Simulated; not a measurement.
Working through an SCF with some post-processing of IrW, space group P-6m2

Computed with the program's Python interface.

Run as a notebook:

```python
from collections import Counter
from pathlib import Path
import itertools

import dft as az
from ase.io.cube import read_cube_data
from ase.units import Bohr
import numpy as np
import pandas as pd
from pymatgen.core import Structure
```

```python
xtal = (
    az.Lattice.from_parameters(2.80608, 2.80608, 4.48395, alpha=90, beta=90, gamma=120)
    .space_group(187)
    .atom("Ir", [0.0, 0.0, 0.5])
    .atom("W", [2 / 3, 1 / 3, 0.0])
)
```

```python
calculation = xtal.calculation()
calculation = calculation.basis(35 * az.Ry)
calculation = calculation.kpoints(length=17)
calculation = calculation.functional("PBEsol").scf(self_checks="high")
calculation = calculation.occupations("Methfessel-Paxton", width=20 * az.meV)
calculation = calculation.density_of_states(energy_step=0.1, projected=True).density()
calculation = calculation.bader_charges()
calculation = calculation.output_files(volumetric_format="cube").electric_field_gradient()
res = calculation.run(threads=1)
summary = res.report
```

    DeckWarning: W, Ir: output.efg is read without spin–orbit coupling, which moves field gradients at and beside such atoms by some per cent and up to a factor of two; PAW files take it under magnetization.noncollinear and magnetization.spin_orbit

```python
summary["n_electrons"]
```

    31.0

```python
[(site.symbol, site.position_frac.round(4).tolist()) for site in res.lattice.sites]
```

    [(<Element.IR: 'Ir'>, [0.0, 0.0, 0.5]), (<Element.W: 'W'>, [0.6667, 0.3333, 0.0])]

```python
summary["published_state_doubts"]
```

    []

```python
energy = summary["free_energy_ev"]
print("IrW: {:.6f} eV = {:.6f} Ry = {:.6f} Ha".format(energy, energy / 13.605693, energy / 27.211386))
print("Fermi level {:.4f} eV, {} k-points, {} symmetry operations".format(summary["fermi_energy_ev"], summary["n_kpoints"], summary["n_symmetry_ops"]))
```

    IrW: -22055.944065 eV = -1621.082003 Ry = -810.541002 Ha
    Fermi level 23.2014 eV, 24 k-points, 12 symmetry operations

```python
dos = res.density_of_states()
energy = np.asarray(dos.energies_ev) - dos.fermi_ev
projected = res.projected_density_of_states()
step = energy[1] - energy[0]
for index, site in enumerate(projected.sites):
    for shell in site.shells:
        curve = sum(np.sum(part.g_bin_mean_per_ev, axis=0) for part in shell.curves)
        print(f"site {index} {site.species:2s} {shell.label:3s} filled {curve[energy <= 0].sum() * step:7.3f}  at E_F {np.interp(0, energy, curve):7.3f} /eV")
```

    site 0 Ir 5S  filled   1.985  at E_F   0.000 /eV
    site 0 Ir 6S  filled   0.937  at E_F   0.027 /eV
    site 0 Ir 5P  filled   5.995  at E_F   0.002 /eV
    site 0 Ir 5D  filled   7.902  at E_F   0.568 /eV
    site 1 W  5S  filled   1.970  at E_F   0.001 /eV
    site 1 W  6S  filled   0.944  at E_F   0.050 /eV
    site 1 W  5P  filled   5.991  at E_F   0.003 /eV
    site 1 W  5D  filled   4.976  at E_F   0.585 /eV

```python
rho = res.density()
total = sum(channel.density_e_per_ang3 for channel in rho.channels[:2])
grid_cell = np.asarray(rho.fft_grid_basis) @ res.lattice.cell_ang
mesh = np.stack(np.meshgrid(*[np.arange(n) / n for n in rho.dims], indexing="ij"), axis=-1)
for site in res.lattice.sites:
    offset = mesh - site.position_ang @ np.linalg.inv(grid_cell)
    offset -= offset.round()
    distance = np.min([np.linalg.norm((offset + shift) @ grid_cell, axis=-1) for shift in itertools.product((-1, 0, 1), repeat=3)], axis=0)
    inside = [total[distance < radius].sum() * rho.cell_volume_ang3 / total.size for radius in (0.8, 1.0, 1.2)]
    print(site.symbol, "electrons within 0.8, 1.0, 1.2 A:", np.round(inside, 2))
```

    Ir electrons within 0.8, 1.0, 1.2 A: [10.38 12.71 14.54]
    W electrons within 0.8, 1.0, 1.2 A: [ 7.52  9.7  11.13]

```python
basins = res.bader_charges()
frame = pd.DataFrame([(a.symbol, a.partial_charge_e, a.basin.volume_ang3) for a in basins.atoms], columns=["atom", "charge (e)", "volume (A^3)"])
print(frame.round(3).to_string())
print("sum of charges", round(frame["charge (e)"].sum(), 4), " sum of volumes", round(frame["volume (A^3)"].sum(), 3))
```

      atom  charge (e)  volume (A^3)
    0   Ir      -0.621        16.519
    1    W       0.621        14.058
    sum of charges 0.0  sum of volumes 30.577

```python
folder = Path(res.write_results("cubes"))
print("\n".join((folder / "rho.cube").read_text().splitlines()[: 6 + 2]))
values, cube_atoms = read_cube_data(str(folder / "rho.cube"))
print("electrons from the file:", round(values.mean() * cube_atoms.get_volume() / Bohr ** 3, 3))

for row in summary["efg"]:
    print({k: round(v, 4) if isinstance(v, float) else v for k, v in row.items() if not isinstance(v, (list, dict))})

final = Structure(res.lattice.cell_ang, [s.symbol for s in res.lattice.sites], [s.position_frac for s in res.lattice.sites])
shortest = {}
for site, neighbours in zip(final, final.get_all_neighbors(5.0)):
    for other in neighbours:
        pair = "-".join(sorted((site.specie.symbol, other.specie.symbol)))
        shortest[pair] = min(shortest.get(pair, 9e9), other.nn_distance)
for pair, distance in sorted(shortest.items(), key=lambda item: item[1]):
    print(f"shortest {pair:6s} {distance:.4f} A")
```

    dft rho
    values in e/bohr^3 (x slowest, z fastest)
        2    0.000000    0.000000    0.000000
       20    0.265136    0.000000    0.000000
       20   -0.132568    0.229615    0.000000
       32    0.000000    0.000000    0.264795
       77   77.000000    0.000000    0.000000    4.236719
       74   74.000000    2.651361    1.530764    0.000000
    electrons from the file: 31.0
    {'site': 1, 'element': 'Ir', 'v_zz_1e21_v_m2': -27.3399, 'eta': 0.0, 'by_run_symmetry': 'allowed', 'electrostatic_potential_v': -15795.9033}
    {'site': 2, 'element': 'W', 'v_zz_1e21_v_m2': 5.5204, 'eta': 0.0, 'by_run_symmetry': 'allowed', 'electrostatic_potential_v': -14822.1013}
    shortest Ir-W   2.7661 A
    shortest Ir-Ir  2.8061 A
    shortest W-W    2.8061 A

Reading the output:
- These settings explore the input space; cutoff and mesh may be short of convergence.
- The mesh is modest for a metal, so energies can be off by several to tens of meV an atom and pressures by half a GPa or more; differences at equal mesh fare better.
- An absolute Fermi energy rests on an arbitrary zero of the periodic potential and has no direct meaning.
- Projections exist only for the shells that the potentials hold, some of them semicore, and samples at single energies can miss narrow peaks.
- Bader volumes count only the part of each basin above a small density, so their sum can fall short of the cell.
- Spin-orbit coupling, which matters for elements this heavy, is left out.
- The fields are valence quantities on the plane-wave grid; their values near the nuclei depend on the potentials.
- This cell is a computed structure, which may not be the phase found in nature.
- Warnings are shown shortened and without file and line.
- The computed bands are complete only to about 2.9 eV above the Fermi level; beyond that the density of states is undercounted.
- Finished in 16 s on 1 thread of Arm Neoverse V1, with other jobs on the host, peak memory 0.52 GiB.

(Lines on the test bed's own set-up are left out of the output.)
